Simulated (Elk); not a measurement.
## Doping CsH through the nuclear charge of Cs

In a virtual crystal each site holds one averaged atom with a fractional nuclear charge, a model of a random alloy or of doping without local disorder.

The cell is held:

```
cell (Å)
  0.0000 3.1880 3.1880
  3.1880 0.0000 3.1880
  3.1880 3.1880 0.0000
atom  nuclear charge  fractional position
  1  55.00  0.0000 0.0000 0.0000
  2  1.00  0.5000 0.5000 0.5000
```

The cell is entry 9008622 of the Crystallography Open Database, unrelaxed.

Level of theory: DFT with PBE, scalar-relativistic, in Elk 11.2.3 (with local patches); a Γ-centred 9×9×9 k mesh, Fermi–Dirac smearing of 0.054 eV, R·Kmax = 7.5, lmax = 8, sphere radii Cs 3.08, H 1.54 bohr, no spin polarisation. all-electron APW+lo with Dirac cores.

Spin–orbit coupling is left out of the bands (the Dirac cores keep it), which matters for the heavy atoms. Elk's basis wasn't converged run by run; on seven test crystals its gaps without spin–orbit coupling lay within 0.04 eV of a second all-electron code.

Atom 1 changes charge, and the electrons follow. A fractional atom takes the basis of the next heavier element. N(EF) comes from the interpolated density of states, gaps from the mesh and a band path.

| charges | gap (eV) | N(EF), interpolated DOS (states/eV/atom) | sphere electrons − Z, atom 1 | interstitial electrons |
| --- | --- | --- | --- | --- |
| 54.70 (Xe–Cs) | 0.00 | 0.87 | -1.401 | ? |
| 54.80 (Xe–Cs) | 0.00 | ? | -1.445 | 1.669 |
| 55.00 (Cs) | 2.34 | 0 | -1.537 | 1.729 |
| 55.05 (Cs–Ba) | 0.00 | 0.11 | -1.559 | 1.753 |
| 55.15 (Cs–Ba) | 0.00 | 0.26 | -1.603 | 1.802 |
| host + 0.15 e on a uniform background | 0.00 | 0.26 | -1.506 | 1.848 |

Give the missing entry: row "54.80 (Xe–Cs)", column "N(EF), interpolated DOS (states/eV/atom)".

0.71.

Give the missing entry: row "54.70 (Xe–Cs)", column "interstitial electrons".

1.645.

Cost: 6 timed runs behind this (inputs of 2 atoms) took 26 to 28 s of wall time each (median 27 s), on one thread of Arm Neoverse V1. Launch command: `OMP_NUM_THREADS=1 elk`. The machines were shared with other jobs, which can slow a run.
